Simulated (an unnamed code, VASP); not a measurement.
# GaN in two plane-wave programs

Aim: how closely do two programs agree when they are given the same cell, functional and k mesh? The cell is taken from a series of runs on this material, whose earlier steps may have relaxed, scaled, displaced or heated it; both programs get it as it stands.

Method: plane waves, with VASP 6.6.1 beside it; r2SCAN, spin-orbit coupling, in the unnamed code.

## 1. Starting point

It takes space group R3m (No. 160, trigonal). Conventional cell: a = 3.117 Å, b = 3.117 Å, c = 7.860 Å, α = 90.00°, β = 90.00°, γ = 120.00°. Nearest to Ga lie 4 N at 1.92 to 1.94 Å. N has 4 Ga at 1.92 to 1.94 Å nearest. Farther neighbours and most contacts between anions are not listed.

## 2. The unnamed code: single point, r2SCAN, spin-orbit coupling, pair 1

The unnamed code runs on its PAW fully relativistic soft_1 files.

A single point takes one fixed geometry, so differences don't come from the geometry; what else differs is listed under the comparison.

input.yaml

```yaml
crystal:
  lattice:
    - [0.0433615769, 2.2472622008, 2.2472622008]
    - [2.2472622008, 0.0433615769, 2.2472622008]
    - [2.2472622008, 2.2472622008, 0.0433615769]
  atoms:
    - { symbol: Ga, position: [0.0015134149, 0.0015134149, 0.0015134149] }
    - { symbol: "N", position: [0.2484865851, 0.2484865851, 0.2484865851] }
kpoints:
  mp_grid: { grid: [8, 8, 8] }
hamiltonian:
  xc: r2scan
  pseudopotentials: { kind: paw_fr, paw: { folder: soft_1 } }
scf:
  occupations: { method: gaussian, width: 0.01 }
  n_extra_bands: 16
output:
  eigenvalues: true
  eigenstates:
    kpoints:
      - [0.0, 0.0, 0.0]
      - [5.521e-05, 0.002861303, 0.002861303]
      - [0.002861303, 5.521e-05, 0.002861303]
      - [0.002861303, 0.002861303, 5.521e-05]
      - [0.002062286, 0.002062286, 0.004046494]
      - [-0.001984208, 0.001984208, 0.0]
      - [0.002062286, 0.004046494, 0.002062286]
      - [-0.001984208, 0.0, 0.001984208]
      - [0.004046494, 0.002062286, 0.002062286]
      - [0.0, -0.001984208, 0.001984208]
      - [0.003335824, 0.003335824, 0.003335824]
      - [3.1875e-05, 3.1875e-05, 0.003272073]
      - [3.1875e-05, 0.003272073, 3.1875e-05]
      - [0.003272073, 3.1875e-05, 3.1875e-05]
      - [-5.521e-05, -0.002861303, -0.002861303]
      - [-0.002861303, -5.521e-05, -0.002861303]
      - [-0.002861303, -0.002861303, -5.521e-05]
      - [-0.002062286, -0.002062286, -0.004046494]
      - [0.001984208, -0.001984208, 0.0]
      - [-0.002062286, -0.004046494, -0.002062286]
      - [0.001984208, 0.0, -0.001984208]
      - [-0.004046494, -0.002062286, -0.002062286]
      - [0.0, 0.001984208, -0.001984208]
      - [-0.003335824, -0.003335824, -0.003335824]
      - [-3.1875e-05, -3.1875e-05, -0.003272073]
      - [-3.1875e-05, -0.003272073, -3.1875e-05]
      - [-0.003272073, -3.1875e-05, -3.1875e-05]
      - [0.000207036, 0.010729887, 0.010729887]
      - [0.010729887, 0.000207036, 0.010729887]
      - [0.010729887, 0.010729887, 0.000207036]
      - [0.007733572, 0.007733572, 0.015174351]
      - [-0.007440779, 0.007440779, 0.0]
      - [0.007733572, 0.015174351, 0.007733572]
      - [-0.007440779, 0.0, 0.007440779]
      - [0.015174351, 0.007733572, 0.007733572]
      - [0.0, -0.007440779, 0.007440779]
      - [0.012509338, 0.012509338, 0.012509338]
      - [0.000119532, 0.000119532, 0.012270273]
      - [0.000119532, 0.012270273, 0.000119532]
      - [0.012270273, 0.000119532, 0.000119532]
      - [-0.000207036, -0.010729887, -0.010729887]
      - [-0.010729887, -0.000207036, -0.010729887]
      - [-0.010729887, -0.010729887, -0.000207036]
      - [-0.007733572, -0.007733572, -0.015174351]
      - [0.007440779, -0.007440779, 0.0]
      - [-0.007733572, -0.015174351, -0.007733572]
      - [0.007440779, 0.0, -0.007440779]
      - [-0.015174351, -0.007733572, -0.007733572]
      - [0.0, 0.007440779, -0.007440779]
      - [-0.012509338, -0.012509338, -0.012509338]
      - [-0.000119532, -0.000119532, -0.012270273]
      - [-0.000119532, -0.012270273, -0.000119532]
      - [-0.012270273, -0.000119532, -0.000119532]
      - [0.0, 0.0, 0.0]
      - [5.521e-05, 0.002861303, 0.002861303]
      - [0.002861303, 5.521e-05, 0.002861303]
      - [0.002861303, 0.002861303, 5.521e-05]
      - [0.002062286, 0.002062286, 0.004046494]
      - [-0.001984208, 0.001984208, 0.0]
      - [0.002062286, 0.004046494, 0.002062286]
      - [-0.001984208, 0.0, 0.001984208]
      - [0.004046494, 0.002062286, 0.002062286]
      - [0.0, -0.001984208, 0.001984208]
      - [0.003335824, 0.003335824, 0.003335824]
      - [3.1875e-05, 3.1875e-05, 0.003272073]
      - [3.1875e-05, 0.003272073, 3.1875e-05]
      - [0.003272073, 3.1875e-05, 3.1875e-05]
      - [-5.521e-05, -0.002861303, -0.002861303]
      - [-0.002861303, -5.521e-05, -0.002861303]
      - [-0.002861303, -0.002861303, -5.521e-05]
      - [-0.002062286, -0.002062286, -0.004046494]
      - [0.001984208, -0.001984208, 0.0]
      - [-0.002062286, -0.004046494, -0.002062286]
      - [0.001984208, 0.0, -0.001984208]
      - [-0.004046494, -0.002062286, -0.002062286]
      - [0.0, 0.001984208, -0.001984208]
      - [-0.003335824, -0.003335824, -0.003335824]
      - [-3.1875e-05, -3.1875e-05, -0.003272073]
      - [-3.1875e-05, -0.003272073, -3.1875e-05]
      - [-0.003272073, -3.1875e-05, -3.1875e-05]
      - [0.000207036, 0.010729887, 0.010729887]
      - [0.010729887, 0.000207036, 0.010729887]
      - [0.010729887, 0.010729887, 0.000207036]
      - [0.007733572, 0.007733572, 0.015174351]
      - [-0.007440779, 0.007440779, 0.0]
      - [0.007733572, 0.015174351, 0.007733572]
      - [-0.007440779, 0.0, 0.007440779]
      - [0.015174351, 0.007733572, 0.007733572]
      - [0.0, -0.007440779, 0.007440779]
      - [0.012509338, 0.012509338, 0.012509338]
      - [0.000119532, 0.000119532, 0.012270273]
      - [0.000119532, 0.012270273, 0.000119532]
      - [0.012270273, 0.000119532, 0.000119532]
      - [-0.000207036, -0.010729887, -0.010729887]
      - [-0.010729887, -0.000207036, -0.010729887]
      - [-0.010729887, -0.010729887, -0.000207036]
      - [-0.007733572, -0.007733572, -0.015174351]
      - [0.007440779, -0.007440779, 0.0]
      - [-0.007733572, -0.015174351, -0.007733572]
      - [0.007440779, 0.0, -0.007440779]
      - [-0.015174351, -0.007733572, -0.007733572]
      - [0.0, 0.007440779, -0.007440779]
      - [-0.012509338, -0.012509338, -0.012509338]
      - [-0.000119532, -0.000119532, -0.012270273]
      - [-0.000119532, -0.012270273, -0.000119532]
      - [-0.012270273, -0.000119532, -0.000119532]
basis:
  ecutwfc: 600.0
magnetization:
  noncollinear: true
  spin_orbit: true
checkpoint:
  read: start.run
  write: ck
  compress: false
  write_wavefunctions: false
  write_every: 100000
```

The run is started by

```
$ dft run input.yaml --threads 4 --pin off --max-ram 9216MiB --backend cpu --events-out ev --progress --plain --runs-dir out
```

Numbers of over 12 decimals in the logs are rounded to 6 here.

What it wrote:

```text
scf.n_extra_bands = 16 over 18 filled bands (N_el = 18.0): the run solves 34 bands
Engine: dft, x86_64-unknown-linux-gnu
Pseudopotentials: kind: paw_fr
Pseudopotential: Ga, paw, valence charge 13, recommended cutoff 500 eV (meta_gga), soft_1/Ga.paw
Pseudopotential: N, paw, valence charge 5, recommended cutoff 500 eV (meta_gga), soft_1/N.paw
Functional definition: r2SCAN
  parameter k0 = 0.174
  parameter k1 = 0.065
  parameter a1 = 4.9479
  exchange = r2scan_x(k0 = k0, k1 = k1, a1 = a1)
  correlation = r2scan_c
non-collinear run that drives no moment, with spin-orbit: no starting moment large enough to seed its density (crystal.atoms[].spin), no starting occupations that ask for one, no magnetisation constraint and no magnetic field, so the semilocal B_xc is pinned to zero
Crystal: 2 atoms, lattice volume = 22.041 Å³
Basis set: ecut = 600 eV, 737 PW (Γ), exchange–correlation on 108×108×108 points (64 copies of the dense FFT grid, shifted against one another)
Bands: 34, of which v1, the nominal top of the filled ones, is band 18 counted from 1 (17 counted from 0)
Symmetry: 6 space group operations + 6 with time reversal
Magnetic group: BNS 160.66 (UNI 1296), of the structure as read, at distance tolerance 2.8e-5 Å
k-points: 65 of 512 (time reversal used)
Projection manifold: j_resolved (fully-relativistic pseudo-atomic orbitals)
Non-local potential: Ga, projectors of the file, resolved by j, l = 0: 2, l = 1: 4, l = 2: 6, l = 3: 2
Non-local potential: N, projectors of the file, resolved by j, l = 0: 2, l = 1: 4, l = 2: 2
PAW form: soft (Blöchl's): semilocal exchange-correlation on the pseudo side does not see the compensation charge
PAW frozen core: Ga, regenerated for the run's functional (the file was generated under x = pbe(κ = 0.804, μ = 0.219515), c = pbe(β = 0.066725))
PAW frozen core: N, regenerated for the run's functional (the file was generated under x = pbe(κ = 0.804, μ = 0.219515), c = pbe(β = 0.066725))
PAW one-centre angular grid: Ga, 590 points (default); XC on 224 Gauss nodes
PAW one-centre angular grid: N, 302 points (default); XC on 160 Gauss nodes
Initial density: read from a saved state, or passed on in memory by an earlier SCF of this step, an earlier step, the calling program or the single point that the run made first
Initial wavefunctions: pseudopotential atomic-orbital guess
Functional: x = r2scan, c = r2scan; τ floored in thin density (d = 2e-4 eV/Å³)
iter 1 solved again at ethr=3.75e-7 eV; its pass at ethr=3.10e-3 eV (dr2=6.76e-5 eV) is discarded
SCF iter   1: F=—  HF=-4173.856853 eV  |F-HF|=—  |Δ(HF+E_count)|=         —  Δρ=2.20e-6  dr2=2.52e-10  dr2_τ=6.33e-12  dr2_m=0.00e0 (ungated)  ethr=3.75e-7  |M|=0.00e0 ∫|m|=0.00e0 μB  |m|>n=0.0e0 m-floor=0.0e0 τ_xc=0.0e0  β_m=0.30  ⟨swp⟩=4.2  Hψ=17747  notcnv=0
eigensolver tolerance schedule: the retry pair's looser diagonalisation over-reported the residual by 268350.18 of it (diagonalisation noise at an unbounded share of the residual, at the tolerance the schedule requests for it); recorded, not acted on — ethr = c·dr2/N_el stays at c = 1.0e-1
preconditioner: auto → none  [insulator: Δε(μ)=2.281 eV  Ē_g=25.766 eV  σ=0.010 eV  W_gap=1.00  n_scr=8 (ndim 8)  ℏωp=33.6 eV  f_vac=0.001  D(μ)=0.00/eV (n_scr^D=0)  ε∞_Penn≈2.7]
SCF iter   2: F=-4173.856853 eV  HF=-4173.856853 eV  |F-HF|=1.14e-10  |Δ(HF+E_count)|=   6.32e-8  Δρ=1.19e-6  dr2=8.70e-11  dr2_τ=1.11e-11  dr2_m=0.00e0 (ungated)  ethr=1.40e-12  |M|=0.00e0 ∫|m|=0.00e0 μB  |m|>n=0.0e0 m-floor=0.0e0 τ_xc=0.0e0  ⟨swp⟩=5.0  Hψ=7200  notcnv=0
SCF 1 converged in 2 iterations: F = -4173.856853 eV  dr2 = 8.70e-11
  greatest PAW one-centre occupation: 0.994 electrons in one spin orbital (limit 2), on the Ga atom at site 0 (counted from 0), in its partial waves of l = 2
NSCF: frozen V_eff on 106 k-points
SCF converged after 2 iterations
Magnetization: |M| = 0.0000 μB,  M = (+0.0000, +0.0000, +0.0000) μB
Absolute magnetization: 0.0000 μB (∫|m|)
  site 0: m = (+0.0000, +0.0000, +0.0000) μB, |m| = 0.0000 μB  (R = 0.79 Å)
  site 1: m = (+0.0000, +0.0000, +0.0000) μB, |m| = 0.0000 μB  (R = 0.79 Å)
Free energy (F): -4173.856853 eV
Harris-Foulkes:  -4173.856853 eV  (|F-HF|=1.14e-10)
Internal energy: -4173.856853 eV  (E = F + TS)
E sigma→0 (E₀):  -4173.856853 eV
Fermi energy:    11.158369 eV
--- Per-component energies (eV) ---
  E_band       = -7.347705
  E_kinetic    = 241.803237
  E_local      = -1387.494020  (includes V_loc(G=0)·N_el)
  E_nonlocal   = -52.571543
  E_hartree    = 888.358485
  E_xc         = -116.341042
  E_vxc        = -140.700565  (∫ρ·V_xc dr)
  E_paw        = -2139.410493  (= ΣΔE_a)
  E_vpaw       = -452.762417  (= ΣTr[D̂ρ^β])
  E_aug_tail   = 0.000001  (compensation charges beyond the density's cutoff)
  E_vtau       = 7.660619  (kinetic-family band-sum trace: ∫τ·v_τ [+ j·A + Jᵃ·Aᵃ] dr)
  E_ewald      = -1607.533154
  E_core_change = -0.668324  (= ΣΔE_core)
  E_smearing   = -0.000000  (= −TS)
  E_closure    = 0.000000  (closes the sum)
  Σ components = -4173.856853   (vs F -4173.856853, Δ=0.00e0)
--- Band table (eV; the first three rows and the last of 65) ---
  k-point 0: bands = [... 14 lower, 10.0116, 10.0116, 10.0180, 10.0180, 12.2988, 12.2988, 20.7502, 20.7502, ... 12 higher]
  k-point 1: bands = [... 14 lower, 9.6473, 9.6497, 9.8325, 9.8374, 13.4159, 13.4193, 20.5699, 20.5771, ... 12 higher]
  k-point 2: bands = [... 14 lower, 9.2539, 9.2584, 9.4322, 9.4392, 14.6703, 14.6732, 19.7163, 19.7164, ... 12 higher]
  k-point 64: bands = [... 14 lower, 9.0255, 9.0255, 9.0487, 9.0487, 15.6889, 15.6889, 19.4797, 19.4797, ... 12 higher]
```

It took 17 s on 4 threads of Intel Xeon at 2.70GHz, shared host; peak memory 0.62 GiB.

## 3. VASP: single point, r2SCAN, spin-orbit coupling, pair 1

The same cell, functional, mesh and smearing now go to VASP, with its own data sets.

Lines of VASP's logs that name or quote its potential files are left out.

INCAR

```
SYSTEM = GaN
PREC = Accurate
ENCUT = 580
EDIFF = 1E-06
NELM = 200
ISMEAR = 0
SIGMA = 0.01
LREAL = .FALSE.
ALGO = Normal
METAGGA = R2SCAN
LASPH = .TRUE.
LNONCOLLINEAR = .TRUE.
MAGMOM = 0 0 0 0 0 0
NBANDS = 30
GGA_COMPAT = .FALSE.
LSORBIT = .TRUE.
LORBIT = 11
LWAVE = .FALSE.
LCHARG = .FALSE.
ISIF = 2
EFERMI = MIDGAP
LMIXTAU = .TRUE.
KPAR = 2
```

POSCAR

```
GaN
1.0
    0.0433615769      2.2472622008      2.2472622008
    2.2472622008      0.0433615769      2.2472622008
    2.2472622008      2.2472622008      0.0433615769
Ga N
1 1
Direct
    0.0015134149      0.0015134149      0.0015134149
    0.2484865851      0.2484865851      0.2484865851
```

KPOINTS

```
Automatic mesh
0
Gamma
8 8 8
0 0 0
```

Potentials, in the order of the species: Ga_d and N (PBE family, release 64).

The run is started by

```
$ mpirun -np 2 vasp_ncl
```

What it wrote:

```text
[banner, memory and clock lines left out]
running    2 mpi-ranks, on    1 nodes
 distrk:  each k-point on    1 cores,    2 groups
 distr:  one band on    1 cores,    1 groups

 POSCAR found type information on POSCAR GaN
 POSCAR found :  2 types and       2 ions
|                                                                             |
|               ----> ADVICE to this user running VASP <----                  |
|                                                                             |
|     You enforced a specific xc type in the INCAR file but a different       |
|     [... a line on the potential file left out ...]
|     I HOPE YOU KNOW WHAT YOU ARE DOING!                                     |
|                                                                             |

 LDA part: xc-table for (None), standard interpolation
 POSCAR, INCAR and KPOINTS ok, starting setup
 FFT: planning ... GRIDC
 FFT: planning ... GRID_SOFT
 FFT: planning ... GRID
 WAVECAR not read
 entering main loop
       N       E                     dE             d eps       ncg     rms          rms(c)
DAV:   1     0.139520639272E+03    0.13952E+03   -0.93393E+03  8790   0.244E+03
DAV:   2    -0.596377796841E+01   -0.14548E+03   -0.13397E+03  7386   0.524E+02
DAV:   3    -0.261356485601E+02   -0.20172E+02   -0.19807E+02  8298   0.141E+02
DAV:   4    -0.268154548671E+02   -0.67981E+00   -0.67843E+00  8154   0.284E+01
DAV:   5    -0.268279981277E+02   -0.12543E-01   -0.12542E-01  8572   0.384E+00    0.732E+00
DAV:   6    -0.215040734413E+02    0.53239E+01   -0.26489E+00 11786   0.468E+01    0.248E+00
DAV:   7    -0.219095811032E+02   -0.40551E+00   -0.91597E-01  9042   0.109E+01    0.193E+00
DAV:   8    -0.217755569676E+02    0.13402E+00   -0.23722E-01  8642   0.680E+00    0.145E+00
DAV:   9    -0.217475478690E+02    0.28009E-01   -0.13730E-01  7310   0.500E+00    0.771E-01
DAV:  10    -0.218707285478E+02   -0.12318E+00   -0.62481E-02  8216   0.374E+00    0.276E-01
DAV:  11    -0.218746118485E+02   -0.38833E-02   -0.32523E-03  8524   0.579E-01    0.255E-01
DAV:  12    -0.218739913241E+02    0.62052E-03   -0.16968E-04  7760   0.205E-01    0.204E-01
DAV:  13    -0.218690598109E+02    0.49315E-02   -0.14957E-03  8434   0.475E-01    0.267E-01
DAV:  14    -0.218691862452E+02   -0.12643E-03   -0.17906E-04  8640   0.167E-01    0.199E-01
DAV:  15    -0.218691758370E+02    0.10408E-04   -0.84106E-06  8764   0.312E-02    0.170E-01
DAV:  16    -0.218691530115E+02    0.22826E-04   -0.26778E-05  9462   0.987E-02    0.252E-02
DAV:  17    -0.218691420484E+02    0.10963E-04   -0.11889E-05  8602   0.604E-02    0.104E-02
DAV:  18    -0.218691518373E+02   -0.97889E-05   -0.36125E-06  7662   0.203E-02    0.309E-03
DAV:  19    -0.218691533278E+02   -0.14905E-05   -0.52851E-07  6094   0.145E-02    0.923E-04
DAV:  20    -0.218691537016E+02   -0.37383E-06   -0.24554E-07  4296   0.664E-03
   1 F= -.21869154E+02 E0= -.21869154E+02  d E =0.000000E+00  mag=     0.0000    -0.0000    -0.0000
```

Parts of OUTCAR (step 3):

```text
ion  position               nearest neighbor table
   1  0.002  0.002  0.002-   2 1.92   2 1.92   2 1.92   2 1.94
   2  0.248  0.248  0.248-   1 1.92   1 1.92   1 1.92   1 1.94

  LATTYP: Found a trigonal (rhomboedric) cell.
 ALAT       =     3.1784044778
 COS(alpha) =     0.5191986395

 Subroutine GETGRP returns: Found  6 space group operations
 (whereof  6 operations were pure point group operations)

The static configuration has the point symmetry C_3v.

 Found    120 irreducible k-points:

   k-points           NKPTS =    120   k-points in BZ     NKDIM =    120   number of bands    NBANDS=     30

   dimension x,y,z NGX =    28 NGY =   28 NGZ =   28
   dimension x,y,z NGXF=    56 NGYF=   56 NGZF=   56

   ENCUT  =  580.0 eV  42.63 Ry    6.53 a.u.   6.24  6.24  6.24*2*pi/ulx,y,z

   NELECT =      18.0000    total number of electrons

 k-points in reciprocal lattice and weights: Automatic mesh
   0.00000000  0.00000000  0.00000000       0.002
   0.12500000  0.00000000 -0.00000000       0.006
  -0.12500000  0.00000000  0.00000000       0.006
   0.25000000  0.00000000 -0.00000000       0.006
  -0.25000000  0.00000000  0.00000000       0.006
   0.37500000  0.00000000  0.00000000       0.006
  -0.37500000 -0.00000000 -0.00000000       0.006
   0.50000000  0.00000000 -0.00000000       0.006
   0.12500000  0.12500000  0.00000000       0.006
[...]
-0.37500000  0.50000000  0.37500000       0.012
   0.50000000  0.50000000  0.50000000       0.002

 average (electrostatic) potential at core
       1 -67.8865       2 -64.5808

 E-fermi :   6.6447

 k-point     1 :       0.0000    0.0000    0.0000
  band No.  band energies     occupation
    ...
     14       5.2912      1.00000
     15       5.5046      1.00000
     16       5.5046      1.00000
     17       5.5104      1.00000
     18       5.5104      1.00000
     19       7.7791      0.00000
     20       7.7791      0.00000
     21      16.2154      0.00000
     22      16.2154      0.00000
     23      16.8502      0.00000
    ...

 k-point     2 :       0.1250    0.0000   -0.0000
  band No.  band energies     occupation
    ...
     14       3.9599      1.00000
     15       5.1393      1.00000
     16       5.1418      1.00000
     17       5.3252      1.00000
     18       5.3302      1.00000
     19       8.8955      0.00000
     20       8.8989      0.00000
     21      16.0352      0.00000
     22      16.0422      0.00000
     23      16.6461      0.00000
    ...

 k-point     3 :      -0.1250    0.0000    0.0000
  band No.  band energies     occupation
    ...
     14       3.9599      1.00000
     15       5.1393      1.00000
     16       5.1418      1.00000
     17       5.3252      1.00000
     18       5.3302      1.00000
     19       8.8955      0.00000
     20       8.8989      0.00000
     21      16.0352      0.00000
     22      16.0422      0.00000
     23      16.6461      0.00000
    ...

  Total        1.0816574      1.0816574      1.0816574     -0.4577361     -0.4577361     -0.4577361
  in kB       78.6253719     78.6253719     78.6253719    -33.2727110    -33.2727110    -33.2727110
  external PRESSURE =      78.6253719 kB  Pullay stress =       0.0000000 kB

  energy-cutoff  :      580.00
  volume of cell :       22.04
      direct lattice vectors                 reciprocal lattice vectors
     0.043361577  2.247262201  2.247262201    -0.229038335  0.224702632  0.224702632
     2.247262201  0.043361577  2.247262201     0.224702632 -0.229038335  0.224702632
     2.247262201  2.247262201  0.043361577     0.224702632  0.224702632 -0.229038335

 POSITION                                       TOTAL-FORCE (eV/Angst)
 -----------------------------------------------------------------------------------
      0.00687      0.00687      0.00687         0.006083      0.006083      0.006083
      1.12760      1.12760      1.12760        -0.006083     -0.006083     -0.006083
 -----------------------------------------------------------------------------------
    total drift:                                0.000153      0.000153      0.000153

  FREE ENERGIE OF THE ION-ELECTRON SYSTEM (eV)
  ---------------------------------------------------
  free  energy   TOTEN  =       -21.8691537016 eV

  energy  without entropy=      -21.8691537016  energy(sigma->0) =      -21.86915370

 Spin-Orbit-Coupling matrix elements
 Ion:    1  E_soc:     -0.0104421
 Ion:    2  E_soc:     -0.0000901

 total charge
# of ion       s       p       d       tot
------------------------------------------
    1        0.765   0.924  10.214  11.902
    2        1.230   2.573   0.000   3.803
--------------------------------------------------
tot          1.995   3.497  10.214  15.705

 magnetization (x)
# of ion       s       p       d       tot
------------------------------------------
    1        0.000   0.000   0.000   0.000
    2        0.000   0.000   0.000   0.000
--------------------------------------------------
tot          0.000   0.000   0.000   0.000

 magnetization (y)
# of ion       s       p       d       tot
------------------------------------------
    1        0.000  -0.000   0.000  -0.000
    2        0.000   0.000   0.000   0.000
--------------------------------------------------
tot          0.000  -0.000   0.000  -0.000

 magnetization (z)
# of ion       s       p       d       tot
------------------------------------------
    1       -0.000   0.000   0.000   0.000
    2        0.000   0.000   0.000   0.000
--------------------------------------------------
tot          0.000   0.000   0.000   0.000

[... 3 further parts left out ...]
```

The run ends at a pressure of 7.86 GPa, with forces up to 0.011 eV/Å.

(Part 1 of 3 ends here.)

[Lines on the potential files, build, host, timing and source positions are cut from VASP's logs without a mark.]

[Logs are printed without paths, hosts, clocks, repeated set-up lines and the standing remarks that a program may print on its own settings, such as how far it seeks lower states.]

[Hosts, paths, dates, database ids (printed as entryN), source tags and the programs' standing remarks are cut or masked in the printed files.]

[VASP runs that did not converge can be left out without a line of their own.]
